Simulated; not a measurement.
A Ni3Sn4 cell: a crystal with Ni and Sn atoms exchanged, relaxed.

```
CELL_PARAMETERS angstrom
1.55102 4.00756 -5.06829
-4.71906 -2.14362 -4.98274
-6.02138 5.90252 0.17788
ATOMIC_POSITIONS crystal
Ni 0.00551 0.01369 0.98812
Ni 0.65086 0.32557 0.66349
Ni 0.33357 0.67520 0.32493
Ni 0.65895 0.99794 0.55931
Sn 0.34119 0.34255 0.28087
Ni 0.00363 0.68722 0.88802
Ni 0.04316 0.33221 0.11410
Ni 0.67064 0.65894 0.76923
Ni 0.34108 0.98448 0.43025
Sn 0.29998 0.91360 0.75487
Sn 0.95685 0.20950 0.46327
Sn 0.65967 0.56869 0.08428
Sn 0.35286 0.44959 0.86176
Sn 0.03789 0.75730 0.56182
Sn 0.74225 0.09578 0.23436
Sn 0.62483 0.66256 0.47134
Sn 0.31489 0.00009 0.11953
Sn 0.95865 0.35227 0.79730
Sn 0.01180 0.68033 0.19780
Sn 0.69942 0.99118 0.86053
Ni 0.31318 0.27294 0.59495
```

Theory: DFT PBEsol, scalar-relativistic, plane waves, PAW.

Settings: cutoff 420 eV, Γ-centred mesh 5×5×4 on the computed 21-atom cell, Gaussian smearing of 0.10 eV; no spin polarisation.

Question: Describe its local order.

Answer: Counting as bonded all pairs within 1.3 times the summed covalent radii:

```
atom → neighbour mean count mean length (Å) spread (Å)
         Ni → Ni        2.89             2.74        0.16
         Ni → Sn        6.33             2.65        0.11
         Sn → Ni        4.75             2.65        0.11
         Sn → Sn        6.67             3.26        0.21
```

Angles between all pairs of such bonds at an atom (mean ± spread): 99 ± 34° at Ni, 96 ± 34° at Sn.

Question: Does it have a gap?

Answer: It has no gap on the mesh. Levels at Γ next to the Fermi level (eV from it): -0.68, -0.63, -0.32, -0.12, -0.02, -0.01, 0.29, 0.57, 0.81, 0.94, 1.28, 1.32. It lies 0.15 eV/atom below the elements' standard states (static lattices, no corrections for gases).

The final mesh leaves forces up to 0.15 eV/Å and stresses up to 0.9 GPa: the relaxation ran on a coarser mesh, so the cell's shape, its bonds and its energy belong partly to that mesh.

Cost: 2 runs of about 26 core-minutes in all (earlier runs that led there not counted), on Arm Neoverse V1 (shared hosts).